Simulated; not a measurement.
NaCrO2:

```
CELL_PARAMETERS angstrom
1.49540 0.86337 5.25411
-1.49540 0.86337 5.25411
0.00000 -1.72674 5.25411
ATOMIC_POSITIONS crystal
Cr 0.00000 0.00000 0.00000
Na 0.50000 0.50000 0.50000
O 0.73280 0.73280 0.73280
O 0.26720 0.26720 0.26720
```

The cell is a database's computed one.

| Quantity | Value |
| --- | --- |
| Program | unnamed code |
| Task | single point |
| Functional | PBE |
| Potentials or basis | built-in PAW |
| Cutoff | 420 eV (not typed: the program's choice for these potentials) |
| k mesh | 10 × 10 × 10 |
| Occupations | fermi-dirac, width 0.05 eV |
| Spin | collinear spin, ferromagnetic start |
| Starting moments | [3.0, 0.0, 0.0, 0.0] μB |

On this cell: pressure 4.3 GPa; largest force 0.040 eV/Å; net moment 3.00 μB per cell; site moments Cr +2.43; Na +0.00; O +0.03 μB; band gap on the k mesh 1.33 eV, indirect (least direct gap 1.55 eV).

The same run follows on a disturbed copy (atoms moved at random, drawn with an rms of 0.05 Å):

```
Cr Na O
1.0
     1.49540    0.86337    5.25411
    -1.49540    0.86337    5.25411
     0.00000   -1.72674    5.25411
Cr Na O
1 1 2
Cartesian
  -0.0031 -0.0101 -0.0634
  0.0148 -0.0161 7.8249
  -0.0602 -0.0100 11.5545
  0.0084 -0.0114 4.1658
```

What does the disturbed cell give?

The energy moves by +11.6 meV/atom; pressure 3.1 GPa; largest force 0.990 eV/Å; net moment 3.00 μB per cell; site moments Cr +2.42; Na -0.00; O +0.02 μB; band gap on the k mesh 1.27 eV, indirect (least direct gap 1.47 eV).

Forces in eV/Å, atoms in the order of the input:
```
Cr  -0.187 -0.027  0.734
Na  -0.130  0.028  0.048
O    0.508 -0.004 -0.850
O   -0.191  0.003  0.067
```

Stress tensor (GPa, compression positive):
```
3.51 0.30 1.76
0.30 3.41 0.14
1.76 0.14 2.44
```

Caveats: a cell with one magnetic atom can't hold antiferromagnetic order, which such compounds often take.

A k mesh can miss the band edges.

Of two timed runs behind this (PBE single point; inputs of 4 atoms), the shorter needed 28 s of wall time and the longer 1.9 min, on one thread of Intel Xeon at 2.3 GHz. Launch command: `dft run input.yaml --threads 1 --pin off --max-ram 3584MiB --backend cpu --events-out ev --progress --plain --runs-dir out`. The hosts were shared, and the program was a development build.
